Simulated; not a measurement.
# MgO with Gd replacing Mg: Gradients and hyperfine constants around a point defect

Defect: Gd replacing Mg, cell charge +1, 54 atoms; a supercell of MgO (rock salt type, Fm-3m) built from a refined structure from the COD (the entry's cell lengths or inner coordinates differ somewhat from later room-temperature determinations), with all atoms left at the host's positions.

```
Gd Mg O
1.0
     0.00000    6.32550    6.32550
     6.32550    0.00000    6.32550
     6.32550    6.32550    0.00000
Gd Mg O
1 26 27
Direct
  0.00000 0.00000 0.00000
  0.00000 0.00000 0.33333
  0.00000 0.00000 0.66667
  0.00000 0.33333 0.00000
  0.00000 0.33333 0.33333
  0.00000 0.33333 0.66667
  0.00000 0.66667 0.00000
  0.00000 0.66667 0.33333
  0.00000 0.66667 0.66667
  0.33333 0.00000 0.00000
  0.33333 0.00000 0.33333
  0.33333 0.00000 0.66667
  0.33333 0.33333 0.00000
  0.33333 0.33333 0.33333
  0.33333 0.33333 0.66667
  0.33333 0.66667 0.00000
  0.33333 0.66667 0.33333
  0.33333 0.66667 0.66667
  0.66667 0.00000 0.00000
  0.66667 0.00000 0.33333
  0.66667 0.00000 0.66667
  0.66667 0.33333 0.00000
  0.66667 0.33333 0.33333
  0.66667 0.33333 0.66667
  0.66667 0.66667 0.00000
  0.66667 0.66667 0.33333
  0.66667 0.66667 0.66667
  0.16667 0.16667 0.16667
  0.16667 0.16667 0.50000
  0.16667 0.16667 0.83333
  0.16667 0.50000 0.16667
  0.16667 0.50000 0.50000
  0.16667 0.50000 0.83333
  0.16667 0.83333 0.16667
  0.16667 0.83333 0.50000
  0.16667 0.83333 0.83333
  0.50000 0.16667 0.16667
  0.50000 0.16667 0.50000
  0.50000 0.16667 0.83333
  0.50000 0.50000 0.16667
  0.50000 0.50000 0.50000
  0.50000 0.50000 0.83333
  0.50000 0.83333 0.16667
  0.50000 0.83333 0.50000
  0.50000 0.83333 0.83333
  0.83333 0.16667 0.16667
  0.83333 0.16667 0.50000
  0.83333 0.16667 0.83333
  0.83333 0.50000 0.16667
  0.83333 0.50000 0.50000
  0.83333 0.50000 0.83333
  0.83333 0.83333 0.16667
  0.83333 0.83333 0.50000
  0.83333 0.83333 0.83333
```

Atom numbers follow the list; atoms alike are taken as one site, whose name carries the number of the first.

The defect sits at fractional position (0.0000, 0.0000, 0.0000).

Level of theory: DFT, PBE, plane waves and PAW, scalar-relativistic, collinear spin, 420 eV cutoff, Γ-centred 3×3×3 k-points, Fermi–Dirac smearing 0.01 eV, cell charge +1. Start moments as typed (μB): 7 on each Gd, none on the rest.

V_zz is the principal component of the electric field gradient with the largest magnitude, η = (V_xx − V_yy)/V_zz and C_Q = eQV_zz/h.

Moments used: Q(157Gd) = 1350 mb; Q(17O) = -25.58 mb; Q(25Mg) = 199.4 mb.

A_iso = (2μ₀/3) g_e μB g_N μN ρ_s(0)/(2S h), the Fermi-contact part, from the all-electron spin density at the nucleus; none is given for heavy atoms that carry spin.

(1) What gradients do the nuclei at and around the defect feel?

Results:

(1) The cell carries 7 unpaired electrons (S = 7/2).

```csv
site,atoms alike,distance (Å),V_zz (10²¹ V/m²),η,C_Q (MHz),m (μB),A_iso (MHz)
Gd,1,0.00,0.00,–,0,6.64,–
O30,6,2.11,-3.24,0.00,2.00,0.01,0.4 (17O)
Mg2,12,2.98,-0.24,0.43,-1.15,0.00,0.0 (25Mg)
O28,8,3.65,0.60,0.00,-0.369,0.00,0.0 (17O)
Mg15,6,4.22,0.098,0.00,0.471,0.00,-0.1 (25Mg)
O32,12,4.71,0.45,0.20,-0.279,0.00,-0.1 (17O)
Mg5,8,5.16,0.018,0.00,0.087,0.00,0.0 (25Mg)
O41,1,6.33,0.00,–,0,0.00,0.0 (17O)
```

In the pure host every site is cubic and has no gradient, so all of these come from the defect and its images; values under about 0.05 can also be numerical noise.

The impurity has 6 O at 2.11 Å.

The defect repeats with the cell of 54 atoms, so it feels its images. O32, Mg5 and O41 lie about as near to a second image as to the first, so V_zz and η there (zeros too) aren't those beside a lone defect. A uniform background compensates the cell's charge. Without spin–orbit coupling the gradients at and beside Gd can be off by some per cent, at some sites by more. The cell keeps the host's lattice, and with the defect in it the PBE pressure is 12 GPa (in a charged cell this depends on the convention for the mean potential). The neighbours have not yet relaxed around the defect (largest force 2.5 eV/Å), and relaxing can change the values around it severalfold. Semilocal functionals spread defect spins too far and underestimate core polarisation. Measured constants also hold orbital terms, which on transition-metal ions can be as large as the contact part and opposite in sign. On Gd A_iso is a small difference of large parts, and can be wrong severalfold and even in sign.

Timing: the run behind this (54 atoms in its input) took 31 s (wall time) on 4 threads of Intel Xeon 6975P-C (Granite Rapids). Command: `dft run input.yaml --threads 4 --pin off --max-ram 8192MiB --backend cpu --events-out ev --progress --plain --runs-dir out`. The machine was shared, and the program was a development build.
